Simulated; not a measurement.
## ZrH: what symmetry allows forces and stress to be

```yaml
crystal:
  lattice:
    - [-1.65507, 1.68572, 2.57125]
    - [1.65507, -1.66608, 2.55836]
    - [1.65507, 1.66608, -2.55836]
  atoms:
    - { symbol: Zr, position: [0.01088, 0.00369, 0.00719] }
    - { symbol: H, position: [0.73912, 0.24631, 0.49281] }
```

Computed with DFT PBE, scalar-relativistic, plane waves, PAW.

Settings: cutoff 420 eV, Γ-centred mesh 16×16×16 on the computed 2-atom cell, Gaussian smearing of 0.10 eV; no spin polarisation.

This distorted cell has space group Cm, with 2 operations.

**Question.** Without a calculation: in which directions can each atom feel a force?

**Answer.** A force must be left unchanged by every operation that keeps its atom in place, so it lies in the space that those operations leave fixed. Atoms that the group maps onto each other feel forces of one size.
| atom | site symmetry | operations at the site | equivalent to atom | allowed force (Cartesian) |
| --- | --- | --- | --- | --- |
| Zr1 | m | 2 | 1 | in the plane normal to (1.00, 0.00, 0.00) |
| H2 | m | 2 | 2 | in the plane normal to (1.00, 0.00, 0.00) |

That leaves 4 independent force components of 6, tied by 2 conditions that the forces sum to zero, so 2 remain. A relaxation in this cell that keeps the symmetry moves the atoms in these directions alone.

**Question.** And the stress tensor?

**Answer.** It must be invariant under the point group, which leaves 4 independent components: xz, xy vanish.

**Question.** Do the computed values obey this?

**Answer.** Yes. Forces (eV/Å):
```
Zr1  0.000 -0.176 -0.126
H2   0.000  0.176  0.126
```

Stress (GPa, compression positive, xx yy zz yz xz xy): -5.30 -5.85 -7.06 0.49 0.00 0.00. The program imposes the same operations on density, forces and stress, so this confirms the analysis and is no independent test of the calculation.

Run time: the PBE single point behind this (2 atoms in its input) took 28 s on one thread (processor not recorded). The program was a development build.
